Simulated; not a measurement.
Stability checks on a candidate for TaNi₃

It was relaxed at this level from a cell as deposited in COD.

The calculation used DFT PBE, scalar-relativistic, plane waves, PAW. Plane waves to 420 eV, a 10×8×8 mesh through Γ for the 8-atom cell and 0.10 eV Gaussian smearing; no spin polarisation.

```xyz
8
Lattice="4.2506 0.0000 0.0000 0.0000 5.1161 0.0000 0.0000 0.0000 4.5524" Properties=species:S:1:pos:R:3 pbc="T T T"
Ta    0.0000    0.0000    3.8645
Ta    2.1253    2.5581    0.6879
Ni    2.1253    0.0000    0.8202
Ni    0.0000    2.5581    3.7322
Ni    0.0000    1.2767    1.5524
Ni    0.0000    3.8394    1.5524
Ni    2.1253    3.8348    3.0000
Ni    2.1253    1.2813    3.0000
```

Formation energies are uncorrected and refer to the elements' standard structures at the same level.

Question: These tests were run: energy against the elements; random kick, then relaxation without symmetry; phonons on a 2×1×2 q mesh; elastic tensor. What do they show?

Answer:

```json
{"test": "energy against the elements", "result": "−0.36 eV/atom"}
{"test": "random kick, then relaxation without symmetry", "result": "returns"}
{"test": "phonons on a 2×1×2 q mesh", "result": "no imaginary mode on the mesh"}
{"test": "elastic tensor", "result": "least eigenvalue 59 GPa"}
```

It fails none of these tests. Competing phases weren't compared here.

Spin–orbit coupling, which can matter for Ta, is left out. Trial moments died out on the coarse mesh, so the last step has no spin; another magnetic start might hold. The kick test ran on a coarse mesh. The run for the phonons used a 10×8×8 k mesh and Fermi–Dirac smearing of 0.15 eV. The run for the elastic tensor used a 10×8×8 k mesh and Fermi–Dirac smearing of 0.15 eV.

Wall-clock times, where recorded: PBE single point (8 atoms), 7.5 s; PBE cell relaxation (2 runs, 8 atoms), 42 to 58 s each; PBE elastic-constant run (8 atoms), 14 min; PBE phonon run, 18 min. They ran on 4 threads of Intel Xeon 6975P-C (Granite Rapids). Launch command: `dft run input.yaml --threads 4 --pin off --max-ram 8192MiB --backend cpu --events-out ev --progress --plain --runs-dir out`. The times give a sense of scale, and aren't a controlled comparison. The hosts were shared, and the program was a development build.
